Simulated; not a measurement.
# Hf12BH3: reference runs

Aim: a first look at Hf12BH3 with PBE, on the cell as given.

Everything below comes from runs of the program. Logs are shortened: lines on timing, memory, paths and dates and some standing lists are left out, and cuts for length are marked.

## Step 1: The cell of the first run

The cell holds a slab with vacuum, 16 atoms: a = 6.253 Å, b = 6.253 Å, c = 24.863 Å, α = 90.00°, β = 90.00°, γ = 109.47°.

## Step 2: Single point, PBE

The input, input.yaml:

```yaml
crystal:
  lattice:
    - [6.2527034153, 0.0, 0.0]
    - [-2.0842344718, 5.8951053143, 0.0]
    - [0.0, 0.0, 24.8632109602]
  atoms:
    - { symbol: Hf, position: [0.25, 0.25, 0.3217605326] }
    - { symbol: Hf, position: [0.25, 0.75, 0.3217605326] }
    - { symbol: Hf, position: [0.75, 0.25, 0.3217605326] }
    - { symbol: Hf, position: [0.75, 0.75, 0.3217605326] }
    - { symbol: Hf, position: [0.5, 0.5, 0.4244285059] }
    - { symbol: Hf, position: [0.5, 0.0, 0.4244285059] }
    - { symbol: Hf, position: [0.0, 0.5, 0.4244285059] }
    - { symbol: Hf, position: [0.0, 0.0, 0.4244285059] }
    - { symbol: Hf, position: [0.75, 0.75, 0.5270964793] }
    - { symbol: Hf, position: [0.75, 0.25, 0.5270964793] }
    - { symbol: Hf, position: [0.25, 0.75, 0.5270964793] }
    - { symbol: Hf, position: [0.25, 0.25, 0.5270964793] }
    - { symbol: B, position: [0.2150833626, 0.2411720593, 0.6771937457] }
    - { symbol: H, position: [0.25, 0.25, 0.6300598497] }
    - { symbol: H, position: [0.2646619086, 0.416609697, 0.7007627047] }
    - { symbol: H, position: [0.2353380914, 0.083390303, 0.7007627047] }
hamiltonian:
  xc: pbe
  pseudopotentials: { kind: paw }
kpoints:
  mp_grid: { grid: [5, 5, 1] }
scf:
  occupations: { method: fermi_dirac, width: 0.05 }
output:
  forces: true
  eigenvalues: true
efield:
  axis: 3
  dipole_correction: true
  ramp_width: 0.04
```

Potentials or basis: built-in PAW.

On the command line:

```sh
dft run input.yaml --threads 4 --pin off --max-ram 11264MiB --backend cpu --events-out ev --progress --plain --runs-dir out
```

Output:

```text
Warning: RAYON_NUM_THREADS=4 ignored (pool sized by the plan → 4); use --threads N
Engine: dft, aarch64-unknown-linux-gnu
Pseudopotentials: kind: paw
[... 85 lines left out ...]
  k-point 1: bands = ["-59.0769", "-59.0539", "-59.0481", "-59.0364", "-59.0264", "-59.0204", "-59.0189", "-59.0038", "-58.5352", "-58.5152", "-58.5077", "-58.4920", "-27.9216", "-27.9134", "-27.8961", "-27.8906", "-27.8867", "-27.8739", "-27.8549", "-27.8150", "-27.7991", "-27.7895", "-27.7519", "-27.7463", "-27.7298", "-27.7241", "-27.6974", "-27.6964", "-27.5070", "-27.4890", "-27.4739", "-27.4583", "-27.4545", "-27.4315", "-27.4112", "-27.3742", "-27.3702", "-27.3582", "-27.3438", "-27.1932", "-27.1152", "-27.0975", "-27.0904", "-27.0626", "-26.9887", "-26.9814", "-26.9422", "-26.9228", "-9.0867", "-9.0848", "-9.0759", "-9.0675", "-9.0669", "-9.0648", "-9.0614", "-9.0567", "-9.0506", "-9.0498", "-9.0467", "-9.0441", "-9.0437", "-9.0423", "-9.0402", "-9.0397", "-9.0390", "-9.0369", "-9.0351", "-9.0347", "-9.0344", "-9.0336", "-9.0287", "-9.0285", "-9.0256", "-9.0237", "-9.0235", "-9.0220", "-9.0201", "-9.0201", "-9.0194", "-9.0176", "-9.0170", "-9.0161", "-9.0131", "-9.0128", "-9.0123", "-9.0077", "-9.0072", "-9.0056", "-9.0051", "-9.0048", "-9.0024", "-8.9987", "-8.9978", "-8.9963", "-8.9935", "-8.9910", "-8.9896", "-8.9861", "-8.9802", "-8.9735", "-8.9733", "-8.9731", "-8.9663", "-8.9592", "-8.5339", "-8.5299", "-8.5246", "-8.5202", "-8.5154", "-8.5138", "-8.5130", "-8.5119", "-8.5093", "-8.5086", "-8.5051", "-8.5012", "-8.4846", "-8.4833", "-8.4830", "-8.4824", "-8.4812", "-8.4811", "-8.4809", "-8.4792", "-8.4790", "-8.4785", "-8.4771", "-8.4766", "-8.4765", "-8.4741", "-8.4724", "-8.4722", "-5.5666", "-2.9751", "-1.8499", "-1.4478", "-1.1188", "-0.3030", "-0.2528", "0.2131", "0.3581", "0.4996", "0.5400", "1.0055", "1.1054", "1.1704", "1.1786", "1.3997", "2.2524", "2.4106", "2.5279", "2.7284", "2.7443", "2.7521", "2.7775", "2.7941", "3.0262", "3.0883", "3.1297", "3.1370", "3.2422", "3.2754", "3.3240", "3.3889", "3.5581", "3.5971", "3.6204", "3.9816", "4.0610", "4.2004", "4.3486", "4.4224", "4.5361", "5.0833", "5.1088", "5.2438", "5.7151", "5.8531", "6.0267", "6.1947", "6.3490", "6.4243", "6.5773", "6.6087", "6.6536", "6.7259", "6.7657", "6.8354", "6.9359", "6.9650", "7.0154"]
  k-point 2: bands = ["-59.0739", "-59.0535", "-59.0415", "-59.0379", "-59.0330", "-59.0208", "-59.0155", "-59.0088", "-58.5287", "-58.5208", "-58.5034", "-58.4972", "-27.8940", "-27.8786", "-27.8707", "-27.8633", "-27.8484", "-27.8172", "-27.7911", "-27.7871", "-27.7793", "-27.7510", "-27.7464", "-27.7354", "-27.7299", "-27.7254", "-27.6747", "-27.6599", "-27.6102", "-27.5929", "-27.5714", "-27.5598", "-27.4204", "-27.4042", "-27.4027", "-27.4013", "-27.3882", "-27.3740", "-27.2400", "-27.1585", "-27.1055", "-27.1008", "-27.0990", "-27.0837", "-27.0733", "-27.0723", "-26.9397", "-26.9348", "-9.0855", "-9.0833", "-9.0752", "-9.0667", "-9.0667", "-9.0641", "-9.0576", "-9.0544", "-9.0498", "-9.0494", "-9.0435", "-9.0427", "-9.0426", "-9.0410", "-9.0402", "-9.0392", "-9.0358", "-9.0332", "-9.0318", "-9.0314", "-9.0304", "-9.0300", "-9.0293", "-9.0280", "-9.0270", "-9.0268", "-9.0238", "-9.0232", "-9.0211", "-9.0206", "-9.0202", "-9.0158", "-9.0150", "-9.0150", "-9.0138", "-9.0137", "-9.0115", "-9.0108", "-9.0086", "-9.0072", "-9.0059", "-9.0053", "-9.0024", "-9.0016", "-9.0006", "-8.9984", "-8.9955", "-8.9938", "-8.9906", "-8.9892", "-8.9833", "-8.9810", "-8.9744", "-8.9740", "-8.9707", "-8.9677", "-8.5295", "-8.5261", "-8.5222", "-8.5151", "-8.5141", "-8.5127", "-8.5086", "-8.5073", "-8.5067", "-8.5033", "-8.5018", "-8.4989", "-8.4926", "-8.4913", "-8.4891", "-8.4871", "-8.4849", "-8.4844", "-8.4824", "-8.4805", "-8.4794", "-8.4792", "-8.4785", "-8.4775", "-8.4765", "-8.4758", "-8.4756", "-8.4743", "-5.5607", "-2.2875", "-1.7055", "-1.2617", "-1.1532", "-0.9394", "-0.2207", "0.4133", "0.7001", "0.7536", "1.0264", "1.0703", "1.3344", "1.5873", "1.6789", "1.9739", "2.2178", "2.3768", "2.4427", "2.5500", "2.5885", "2.6692", "2.7282", "2.7753", "2.9232", "2.9916", "3.0367", "3.0668", "3.1197", "3.1636", "3.2070", "3.3209", "3.3439", "3.3615", "3.5325", "3.7231", "3.7376", "3.8129", "4.1064", "4.1870", "4.7732", "4.8272", "4.8953", "5.1853", "5.2246", "5.4258", "5.5566", "5.6661", "6.3333", "6.3377", "6.3743", "6.3828", "6.4564", "6.4789", "6.5145", "6.6413", "6.7327", "6.7662", "6.8972"]
  k-point 12: bands = ["-59.0719", "-59.0548", "-59.0409", "-59.0357", "-59.0277", "-59.0238", "-59.0201", "-59.0101", "-58.5272", "-58.5180", "-58.5048", "-58.5001", "-27.8695", "-27.8519", "-27.8424", "-27.8305", "-27.8208", "-27.8148", "-27.7929", "-27.7868", "-27.7779", "-27.7631", "-27.7504", "-27.7439", "-27.7256", "-27.7196", "-27.6595", "-27.6370", "-27.5942", "-27.5813", "-27.5740", "-27.5658", "-27.4760", "-27.4581", "-27.4393", "-27.4277", "-27.3679", "-27.3425", "-27.2459", "-27.1402", "-27.1048", "-27.0986", "-27.0895", "-27.0888", "-27.0862", "-27.0724", "-26.9926", "-26.9687", "-9.0857", "-9.0844", "-9.0711", "-9.0656", "-9.0629", "-9.0615", "-9.0596", "-9.0560", "-9.0508", "-9.0502", "-9.0440", "-9.0427", "-9.0390", "-9.0388", "-9.0372", "-9.0350", "-9.0347", "-9.0344", "-9.0341", "-9.0339", "-9.0318", "-9.0316", "-9.0314", "-9.0274", "-9.0256", "-9.0238", "-9.0233", "-9.0211", "-9.0208", "-9.0205", "-9.0197", "-9.0177", "-9.0150", "-9.0136", "-9.0128", "-9.0114", "-9.0112", "-9.0100", "-9.0083", "-9.0079", "-9.0071", "-9.0066", "-9.0048", "-9.0010", "-8.9977", "-8.9976", "-8.9962", "-8.9941", "-8.9935", "-8.9897", "-8.9872", "-8.9834", "-8.9800", "-8.9793", "-8.9725", "-8.9693", "-8.5248", "-8.5230", "-8.5219", "-8.5120", "-8.5114", "-8.5098", "-8.5081", "-8.5076", "-8.5064", "-8.5027", "-8.5016", "-8.4987", "-8.4927", "-8.4920", "-8.4912", "-8.4890", "-8.4864", "-8.4856", "-8.4847", "-8.4828", "-8.4821", "-8.4819", "-8.4800", "-8.4790", "-8.4788", "-8.4775", "-8.4738", "-8.4725", "-5.5622", "-2.3432", "-1.6928", "-1.1210", "-0.9797", "-0.7265", "-0.0459", "0.2096", "0.3560", "0.8122", "0.9228", "1.1488", "1.3300", "1.4924", "1.7345", "1.8214", "2.2813", "2.4106", "2.5252", "2.6109", "2.6483", "2.8471", "2.9128", "2.9529", "2.9669", "3.0098", "3.1036", "3.1134", "3.3146", "3.3979", "3.4404", "3.5061", "3.5127", "3.5721", "3.5949", "3.6841", "3.7764", "4.0155", "4.0531", "4.4066", "4.8179", "4.8275", "4.9454", "5.0686", "5.2390", "5.4131", "5.4359", "5.4570", "5.5001", "5.7720", "5.8334", "6.0651", "6.3331", "6.4676", "6.5435", "6.6057", "6.6137", "6.7786", "7.0994"]
```

Wall time 59 s (4 threads of Arm Neoverse V2, shared host); peak memory 3.9 GiB.

What came out:

```
Free energy                     : -188848.6652 eV
Largest force                   : 1.738 eV/Å
Band gap on the k mesh          : none (metal or under the smearing width)
Work function of the upper face : 4.34 eV
Work function of the lower face : 4.22 eV
Dipole across the slab          : -0.025 e·Å
```

Forces in eV/Å, atoms in the order of the input:
```
Hf   0.000 -0.001  0.688
Hf  -0.001  0.000  0.633
Hf  -0.001  0.000  0.641
Hf   0.002  0.002  0.700
Hf   0.000  0.013 -0.055
Hf   0.012 -0.021  0.008
Hf  -0.012  0.024  0.000
Hf   0.010 -0.013 -0.049
Hf  -0.010  0.007 -0.707
Hf  -0.011 -0.009 -0.715
Hf  -0.003 -0.002 -0.686
Hf  -0.039 -0.018  0.018
B    1.644  0.422  0.371
H   -0.369 -0.089 -0.908
H   -0.713  0.178  0.031
H   -0.510 -0.493  0.030
```

Levels at points of the mesh, in eV from the Fermi level:
| k point | band 155 | band 156 | band 157 | band 158 | band 159 | band 160 | band 161 | band 162 | band 163 | band 164 |
| --- | --- | --- | --- | --- | --- | --- | --- | --- | --- | --- |
| (0.00, 0.00, 0.00) | -0.36 | -0.31 | 0.01 | 0.10 | 0.10 | 0.13 | 0.15 | 0.30 | 0.32 | 0.41 |
